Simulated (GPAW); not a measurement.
# ZrMo2 (Fd-3m) in GPAW: convergence with plane-wave cutoff (eV)

Aim: find how far plane-wave cutoff (eV) must go before the results for ZrMo2 settle, at LDA. This setting moves, with any that are tied to it; all else stays.

Program: GPAW 26.7.0. These are calculated values, not measurements. Logs are shortened: lines on timing, memory, paths and dates and some standing lists are left out, and cuts for length are marked. The log counts tension as positive stress, the text compression.

## Step 1: The crystal as given

The structure is cubic, space group Fd-3m (No. 227). Conventional cell: a = 7.580 Å, b = 7.580 Å, c = 7.580 Å, α = 90.00°, β = 90.00°, γ = 90.00°. Around Mo (site symmetry -3m) lie 6 Mo at 2.68 Å. Zr (site symmetry -43m) has 12 Mo at 3.14 Å and 4 Zr at 3.28 Å as nearest neighbours.

## Step 2: With plane-wave cutoff (eV) 200

run.py

```python
from ase import Atoms
from ase.dft.bandgap import bandgap
from ase.io import write
from ase.units import GPa
from gpaw import GPAW, PW

atoms = Atoms(['Mo', 'Mo', 'Mo', 'Mo', 'Zr', 'Zr'],
              cell=[[0.0, 3.79, 3.79],
                    [3.79, 0.0, 3.79],
                    [3.79, 3.79, 0.0]],
              scaled_positions=[[0.125, 0.625, 0.125],
                                [0.125, 0.125, 0.625],
                                [0.625, 0.125, 0.125],
                                [0.125, 0.125, 0.125],
                                [0.75, 0.75, 0.75],
                                [0.5, 0.5, 0.5]],
              pbc=True)

calc = GPAW(mode=PW(200),
            xc='LDA',
            kpts={'size': (5, 5, 5), 'gamma': True},
            occupations={'name': 'fermi-dirac', 'width': 0.05},
            nbands=69,
            convergence={'density': 1e-05, 'energy': 1e-05},
            maxiter=100,
            txt='gpaw.txt')
atoms.calc = calc
energy = atoms.get_potential_energy()
forces = atoms.get_forces()
stress = atoms.get_stress()
calc.write('gs.gpw')
write('result.traj', atoms)
print(f'Energy: {energy:.6f} eV')
print('Forces (eV/A):')
print(forces.round(4))
print('Stress (GPa):', (stress / GPa).round(3))
print('Fermi level:', round(calc.get_fermi_level(), 4), 'eV')
print(f'Gap: {bandgap(calc)[0]:.4f} eV, direct: {bandgap(calc, direct=True)[0]:.4f} eV')
```

Potentials or basis: the program's PAW data sets (release 1.2.1) made for this functional, pw.

Command:

```console
$ OMP_NUM_THREADS=1 python run.py
```

It took 16 s on 1 thread of Arm Neoverse V2, shared host; peak memory 0.15 GiB.

Results:

* Free energy: -62.6483 eV
* Pressure: -17.1 GPa
* Band gap on the k mesh: none (metal or under the smearing width)

## Step 3: With plane-wave cutoff (eV) 250

run.py: that of step 2 with these lines changed.

```diff
@@ -18,3 +18,3 @@
 
-calc = GPAW(mode=PW(200),
+calc = GPAW(mode=PW(250),
             xc='LDA',
```

Potentials or basis: the program's PAW data sets (release 1.2.1) made for this functional, pw.

Command:

```console
$ OMP_NUM_THREADS=1 python run.py
```

Run time: 15 s. Hardware: 1 thread of Arm Neoverse V2, shared host; peak memory 0.16 GiB.

Results:

| Item | Value |
| --- | --- |
| Free energy | -64.7521 eV |
| Pressure | -16.3 GPa |
| Band gap on the k mesh | none (metal or under the smearing width) |

## Step 4: With plane-wave cutoff (eV) 300

run.py: that of step 3 with these lines changed.

```diff
@@ -18,3 +18,3 @@
 
-calc = GPAW(mode=PW(250),
+calc = GPAW(mode=PW(300),
             xc='LDA',
```

Command:

```console
$ OMP_NUM_THREADS=1 python run.py
```

Run time: 25 s. Hardware: 1 thread of Arm Neoverse V2, shared host; peak memory 0.18 GiB.

What came out:

| Item | Value |
| --- | --- |
| Free energy | -66.0035 eV |
| Pressure | -13.5 GPa |
| Band gap on the k mesh | none (metal or under the smearing width) |

## Step 5: With plane-wave cutoff (eV) 350

run.py: that of step 4 with these lines changed.

```diff
@@ -18,3 +18,3 @@
 
-calc = GPAW(mode=PW(300),
+calc = GPAW(mode=PW(350),
             xc='LDA',
```

Command:

```console
$ OMP_NUM_THREADS=1 python run.py
```

It took 27 s on 1 thread of Arm Neoverse V2, shared host; peak memory 0.19 GiB.

Results:

* Free energy: -66.6162 eV
* Pressure: -11.2 GPa
* Band gap on the k mesh: none (metal or under the smearing width)

## Step 6: With plane-wave cutoff (eV) 400

run.py: that of step 5 with these lines changed.

```diff
@@ -18,3 +18,3 @@
 
-calc = GPAW(mode=PW(350),
+calc = GPAW(mode=PW(400),
             xc='LDA',
```

Potentials or basis: the program's PAW data sets (release 1.2.1) made for this functional, pw.

Command:

```console
$ OMP_NUM_THREADS=1 python run.py
```

It took 31 s on 1 thread of Arm Neoverse V2, shared host; peak memory 0.2 GiB.

Results:

| Item | Value |
| --- | --- |
| Free energy | -66.9295 eV |
| Pressure | -9.7 GPa |
| Band gap on the k mesh | none (metal or under the smearing width) |

## Step 7: With plane-wave cutoff (eV) 500

run.py: that of step 6 with these lines changed.

```diff
@@ -18,3 +18,3 @@
 
-calc = GPAW(mode=PW(400),
+calc = GPAW(mode=PW(500),
             xc='LDA',
```

Command:

```console
$ OMP_NUM_THREADS=1 python run.py
```

Wall time 44 s (1 thread of Arm Neoverse V2, shared host); peak memory 0.23 GiB.

The run converged. Its results:

```yaml
Free_energy: -67.1270 eV
Pressure: -8.6 GPa
Band_gap_on_the_k_mesh: none (metal or under the smearing width)
```

## Step 8: With plane-wave cutoff (eV) 600

run.py: that of step 7 with these lines changed.

```diff
@@ -18,3 +18,3 @@
 
-calc = GPAW(mode=PW(500),
+calc = GPAW(mode=PW(600),
             xc='LDA',
```

Command:

```console
$ OMP_NUM_THREADS=1 python run.py
```

Run time: 50 s. Hardware: 1 thread of Arm Neoverse V2, shared host; peak memory 0.27 GiB.

Results (log left out):

```
Free energy            : -67.1729 eV
Pressure               : -8.3 GPa
Band gap on the k mesh : none (metal or under the smearing width)
```

## Step 9: With plane-wave cutoff (eV) 800

run.py: that of step 8 with these lines changed.

```diff
@@ -18,3 +18,3 @@
 
-calc = GPAW(mode=PW(600),
+calc = GPAW(mode=PW(800),
             xc='LDA',
```

Potentials or basis: the program's PAW data sets (release 1.2.1) made for this functional, pw.

Command:

```console
$ OMP_NUM_THREADS=1 python run.py
```

It took 95 s on 1 thread of Arm Neoverse V2, shared host; peak memory 0.34 GiB.

It converged, with:

```
Free energy            : -67.1874 eV
Pressure               : -8.2 GPa
Band gap on the k mesh : none (metal or under the smearing width)
```

## Step 10: With plane-wave cutoff (eV) 1000

run.py: that of step 9 with these lines changed.

```diff
@@ -18,3 +18,3 @@
 
-calc = GPAW(mode=PW(800),
+calc = GPAW(mode=PW(1000),
             xc='LDA',
```

Potentials or basis: the program's PAW data sets (release 1.2.1) made for this functional, pw.

Command:

```console
$ OMP_NUM_THREADS=1 python run.py
```

gpaw.txt:

```text
__  _  _
 | _ |_)|_||  |
 |__||  | ||/\| - 26.7.0

Input parameters:
  mode=PW(ecut=1000.0),
  convergence={'density': 1e-05, 'energy': 1e-05},
  kpts=MonkhorstPack(size=(5, 5, 5), gamma=True),
  maxiter=100,
  nbands=69,
  occupations=Occupations(name='fermi-dirac', width=0.05),
  xc=XC(name='LDA')

Diagonalizing LCAO Hamiltonian
Converting LCAO to pw mode

                     Zr

               Zr

        Mo
            Mo
             Mo
       Mo

Atoms  # Å, Bohr magnetons
|   | symbol |        x |        y |        z |    initial magnetic moments |
|---|--------|----------|----------|----------|-----------------------------|
| 0 |     Mo | 2.842500 | 0.947500 | 2.842500 | ( 0.0000,  0.0000,  0.0000) |
| 1 |     Mo | 2.842500 | 2.842500 | 0.947500 | ( 0.0000,  0.0000,  0.0000) |
| 2 |     Mo | 0.947500 | 2.842500 | 2.842500 | ( 0.0000,  0.0000,  0.0000) |
| 3 |     Mo | 0.947500 | 0.947500 | 0.947500 | ( 0.0000,  0.0000,  0.0000) |
| 4 |     Zr | 5.685000 | 5.685000 | 5.685000 | ( 0.0000,  0.0000,  0.0000) |
| 5 |     Zr | 3.790000 | 3.790000 | 3.790000 | ( 0.0000,  0.0000,  0.0000) |

Unit cell  # Å
| periodic |        x |        y |        z |  lengths |    angles |
|----------|----------|----------|----------|----------|-----------|
|      yes | 0.000000 | 3.790000 | 3.790000 | 5.359869 | 60.000000 |
|      yes | 3.790000 | 0.000000 | 3.790000 | 5.359869 | 60.000000 |
|      yes | 3.790000 | 3.790000 | 0.000000 | 5.359869 | 60.000000 |

Number of symmetries: 24
Symmetry operations  # r_c * U_cc + t_c -> r_c
|    | kind |            matrix            |
|----|------|------------------------------|
|  0 |  E   |  1, 0, 0,  0, 1, 0,  0, 0, 1 |
|  1 |  σ   |  1, 0, 0,  0, 0, 1,  0, 1, 0 |
|  2 |  σ   |  1, 0,-1,  0, 1,-1,  0, 0,-1 |
|  3 |  C3  |  1, 0,-1,  0, 0,-1,  0, 1,-1 |
|  4 |  C3  |  1,-1, 0,  0,-1, 1,  0,-1, 0 |
|  5 |  σ   |  1,-1, 0,  0,-1, 0,  0,-1, 1 |
|  6 |  σ   |  0, 1, 0,  1, 0, 0,  0, 0, 1 |
|  7 |  C3  |  0, 1, 0,  0, 0, 1,  1, 0, 0 |
|  8 |  C2  |  0, 1,-1,  1, 0,-1,  0, 0,-1 |
|  9 |  S4  |  0, 1,-1,  0, 0,-1,  1, 0,-1 |
| 10 |  C3  |  0, 0, 1,  1, 0, 0,  0, 1, 0 |
| 11 |  σ   |  0, 0, 1,  0, 1, 0,  1, 0, 0 |
| 12 |  S4  |  0, 0,-1,  1, 0,-1,  0, 1,-1 |
| 13 |  C3  |  0, 0,-1,  0, 1,-1,  1, 0,-1 |
| 14 |  S4  |  0,-1, 1,  1,-1, 0,  0,-1, 0 |
| 15 |  C2  |  0,-1, 1,  0,-1, 0,  1,-1, 0 |
| 16 |  C3  |  0,-1, 0,  1,-1, 0,  0,-1, 1 |
| 17 |  S4  |  0,-1, 0,  0,-1, 1,  1,-1, 0 |
| 18 |  S4  | -1, 1, 0, -1, 0, 1, -1, 0, 0 |
| 19 |  C3  | -1, 1, 0, -1, 0, 0, -1, 0, 1 |
| 20 |  C3  | -1, 0, 1, -1, 1, 0, -1, 0, 0 |
| 21 |  S4  | -1, 0, 1, -1, 0, 0, -1, 1, 0 |
| 22 |  σ   | -1, 0, 0, -1, 1, 0, -1, 0, 1 |
| 23 |  C2  | -1, 0, 0, -1, 0, 1, -1, 1, 0 |

BZ-sampling:
  Number of BZ points: 125
  Number of IBZ points: 10

  Monkhorst-Pack size: [5, 5, 5]
  Monkhorst-Pack shift: [0, 0, 0]

K-points  # in reciprocal-cell coordinates
|   |                                coordinates |     weight |
|---|--------------------------------------------|------------|
| 0 | (  0.00000000,   0.00000000,   0.00000000) | 0.00800000 |
| 1 | (  0.20000000,   0.20000000,   0.00000000) | 0.04800000 |
| 2 | (  0.20000000,   0.20000000,   0.20000000) | 0.06400000 |
| 3 | (  0.40000000,   0.20000000,  -0.20000000) | 0.19200000 |
| 4 | (  0.40000000,   0.20000000,   0.20000000) | 0.09600000 |
| 5 | (  0.40000000,   0.40000000,  -0.40000000) | 0.19200000 |
| 6 | (  0.40000000,   0.40000000,  -0.20000000) | 0.09600000 |
| 7 | (  0.40000000,   0.40000000,   0.00000000) | 0.04800000 |
| 8 | (  0.40000000,   0.40000000,   0.20000000) | 0.19200000 |
| 9 | (  0.40000000,   0.40000000,   0.40000000) | 0.06400000 |

Plane wave coefficients: 7839
Cutoff: 1000.0 eV

Spin-components: 1 (collinear spins)
Bands:           69
Projectors:      36
Spin-degeneracy: 2
Datatype:        complex128

Parallelization:
  kpt:    1
  domain: 1
  band:   1

Density:
  Valence electrons: 80.0
  Components: 1
  Grid points: [40 40 40]
  Charge: 0.0  # |e|

Potential:
  Grid points: [40 40 40]

species:
  Mo:
    name:    Molybdenum
    Z:       42.0
    valence: 14
    core:    28
    charge:  0.0  # [|e|]
    compensation charges:
      type: gauss
      rc: 0.38  # [Å]
      lmax: 2
    cutoffs:
      filter: 2.16  # [Å]
      core: 1.42  # [Å]
    projectors
    | kind |    occ | energy [eV] | rcut [Å] |
    |------|--------|-------------|----------|
    |   4s |  2.000 |     -64.384 |    1.238 |
    |   5s |  1.000 |      -4.319 |    1.238 |
    |   4p |  6.000 |     -38.595 |    1.296 |
    |   5p |  0.000 |      -1.161 |    1.296 |
    |   4d |  5.000 |      -3.933 |    1.296 |
    |    d |        |      23.278 |    1.296 |

    Using partial waves for Mo as LCAO basis

  Zr:
    name:    Zirconium
    Z:       40.0
    valence: 12
    core:    28
    charge:  0.0  # [|e|]
    compensation charges:
      type: gauss
      rc: 0.40  # [Å]
      lmax: 2
    cutoffs:
      filter: 2.39  # [Å]
      core: 1.59  # [Å]
    projectors
    | kind |    occ | energy [eV] | rcut [Å] |
    |------|--------|-------------|----------|
    |   4s |  2.000 |     -54.491 |    1.323 |
    |   5s |  2.000 |      -4.587 |    1.323 |
    |   4p |  6.000 |     -32.510 |    1.334 |
    |   5p |  0.000 |      -1.548 |    1.334 |
    |   4d |  2.000 |      -3.736 |    1.244 |
    |    d |        |      23.475 |    1.244 |

    Using partial waves for Zr as LCAO basis

Reference energy: -635652.377542  # eV

eigensolver:
  PPCG
  Converge bands: occupied
  niter=2

density mixing:
  MSR1-Mixer
  Pratt-step length: 0.05
  Maximum mixing coefficient: 0.75
  Old densities: 10
  SVD Regularization: 0.005
  Good broyden scale: 1.0
  Trust region scale: 1.0
  Backstep threshold: 4.0
  History deletion threshold: 6.0
  Fourier metric: weight=20.0, sigma=0.015

occupation numbers:
  Fermi-Dirac:
    width: 0.0500  # eV

poisson solver:
  ecut: 8000.0  # eV

xc functional:
  name: None

convergence criteria:
- Maximum integral of absolute [dens]ity change: 1e-05 electrons / valence electron
- Maximum [total energy] change in last 3 cyles: 1e-05 eV / valence electron
- Maximum integral of absolute [eigenst]ate change: 4e-08 eV^2 / valence electron
maximum number of iterations: 100

SCF iterations
|iter     | |      energy | eigst |  dens |
|---------|-|-------------|-------|-------|
|iter:   1| |  -72.122865 | +0.52 |       |
|iter:   2| |  -70.761002 | -1.14 | -1.02 |
|iter:   3| |  -67.696292 | -1.15 | -1.09 |
|iter:   4| |  -67.172494 | -1.52 | -1.45 |
|iter:   5| |  -67.172715 | -2.96 | -2.07 |
|iter:   6| |  -67.169452 | -3.71 | -2.32 |
|iter:   7| |  -67.169531 | -4.92 | -3.22 |
|iter:   8| |  -67.169553c| -6.20 | -3.87 |
|iter:   9| |  -67.169553c| -7.40c| -4.56 |
|iter:  10| |  -67.169554c| -8.07c| -5.29c|

Converged in 10 steps
Energy contributions relative to reference atoms: (reference = -635652.377542)

Energy contributions:
  Kinetic:         -49.687727
  Coulomb:          24.782198
  Zero:             -0.135235
  External:          0.000000
  Xc:              -42.110373
  Entropy:          -0.036832
  Spinorbit:         0.000000
  ----------------------------
  Free energy:     -67.187969
  Extrapolated:    -67.169554

dipole moment: (-31.945218, -31.945218, -31.945218)  # |e|*Ang

Fermi level: 11.081
Eigenvalues  # (at kpt = [0.000, 0.000, 0.000])
| band index |      eig [eV] | occ [0-2] |
|------------|---------------|-----------|
|          0 |       -49.519 |     2.000 |
|        ... |               |           |
|         28 |         7.262 |     2.000 |
|         29 |         8.432 |     2.000 |
|         30 |         8.432 |     2.000 |
|         31 |         8.432 |     2.000 |
|         32 |         8.698 |     2.000 |
|         33 |         8.698 |     2.000 |
[... 8 lines left out ...]
|         42 |        12.394 |     0.000 |
|         43 |        12.394 |     0.000 |
|        ... |               |           |
|         68 |        23.266 |     0.000 |

No gap
No difference between direct/indirect transitions

Forces  # eV/Ang
|        x |        y |        z |
|----------|----------|----------|
| -0.00000 |  0.00000 | -0.00000 |  # Mo   0
| -0.00000 | -0.00000 |  0.00000 |  # Mo   1
|  0.00000 | -0.00000 | -0.00000 |  # Mo   2
|  0.00000 |  0.00000 |  0.00000 |  # Mo   3
| -0.00000 | -0.00000 |  0.00000 |  # Zr   4
| -0.00000 | -0.00000 | -0.00000 |  # Zr   5

Stress tensor  # eV/Ang^3
|        x |        y |        z |
|----------|----------|----------|
| 0.050985 | 0.000000 | 0.000000 |
| 0.000000 | 0.050985 | 0.000000 |
| 0.000000 | 0.000000 | 0.050985 |

# Writing to gs.gpw (mode='')
```

stdout:

```text
Energy: -67.169554 eV
Forces (eV/A):
[[-0.  0. -0.]
 [-0. -0.  0.]
 [ 0. -0. -0.]
 [ 0.  0.  0.]
 [-0. -0.  0.]
 [-0. -0. -0.]]
Stress (GPa): [8.169 8.169 8.169 0.    0.    0.   ]
Fermi level: 11.0807 eV
Gap: 0.0000 eV, direct: 0.0000 eV
```

Run time: 1.9 min. Hardware: 1 thread of Arm Neoverse V2, shared host; peak memory 0.43 GiB.

What came out:

* Free energy: -67.1880 eV
* Pressure: -8.2 GPa
* Band gap on the k mesh: none (metal or under the smearing width)

## Step 11: Result

```
plane-wave cutoff (eV)  energy less the tightest run, at zero smearing (meV/atom)  pressure (GPa)  SCF cycles  CPU time (s)  peak memory (GiB)
                   200                                                     756.59          -17.12          11            16               0.15
                   250                                                     405.94          -16.25          10            15               0.16
                   300                                                     197.40          -13.49          10            25               0.18
                   350                                                      95.28          -11.23          10            27               0.19
                   400                                                      43.07           -9.71          11            31                0.2
                   500                                                      10.16           -8.58          10            44               0.23
                   600                                                       2.51           -8.30          10            50               0.27
                   800                                                       0.09           -8.18          11            95               0.34
                  1000                                                       0.00           -8.17          10           120               0.43
```

Against the tightest run, the energy stays within 1 meV/atom from 800 on; the pressure stays within 0.1 GPa from 800 on. The tightest run that finished is the yardstick and may itself not be fully converged.
